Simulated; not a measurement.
The system is BaMn2Sb2.

```
CELL_PARAMETERS angstrom
-2.26515 2.26515 6.47191
2.26515 -2.26515 6.47191
2.26515 2.26515 -6.47191
ATOMIC_POSITIONS crystal
Ba 0.00000 0.00000 0.00000
Sb 0.36377 0.36377 0.00000
Sb 0.63623 0.63623 0.00000
Mn 0.25000 0.75000 0.50000
Mn 0.75000 0.25000 0.50000
```

The cell is a database's computed one.

Alike in all runs: program unnamed; functional PBE; potentials or basis built-in PAW; cutoff 420 eV (not typed: the program's choice for these potentials); k mesh 8 × 8 × 8; occupations fermi-dirac, width 0.05 eV.

The same cell was started in several ways:

```tsv
start	free energy over the lowest (meV/atom)	net moment (μB)	site or absolute moments (μB)	gap
collinear spin, ferrimagnetic start of up to 4 μB	0.0	0.00	Ba +0.00; Sb +0.00; Mn +3.67, -3.67	none (metal or under the smearing width)
no spin polarisation	475.9	-	-	none (metal or under the smearing width)
collinear spin, ferromagnetic start of up to 4 μB	95.2	7.67	Ba +0.05; Sb -0.05; Mn +3.60	none (metal or under the smearing width)
collinear spin, random start of up to 2.32 μB	0.0	0.00	Ba -0.00; Sb -0.00; Mn -3.67, +3.67	none (metal or under the smearing width)
collinear spin, antiferromagnetic start of up to 4 μB	0.0	0.00	Ba -0.00; Sb -0.00; Mn +3.67, -3.67	none (metal or under the smearing width)
```

The spin-polarised runs without a constraint all converged, yet they end up to 95 meV/atom apart: a converged run can sit in a state that isn't the lowest. Allowing spin polarisation gains 476 meV/atom. A still lower state may exist.

Caveats: the magnetic or orbital state may not be the lowest (some runs); forces of over 1 eV/Å show positions far from the minimum, so gaps and moduli don't describe the material at rest (some runs).

Timing: 5 timed runs behind this (PBE single point; inputs of 5 atoms) took 10 to 58 s of wall time each (median 57 s), on 2 threads of Arm Neoverse V2. Launch command: `dft run input.yaml --threads 2 --pin off --max-ram 5632MiB --backend cpu --events-out ev --progress --plain --runs-dir out`. The hosts were shared, and the program was a development build.
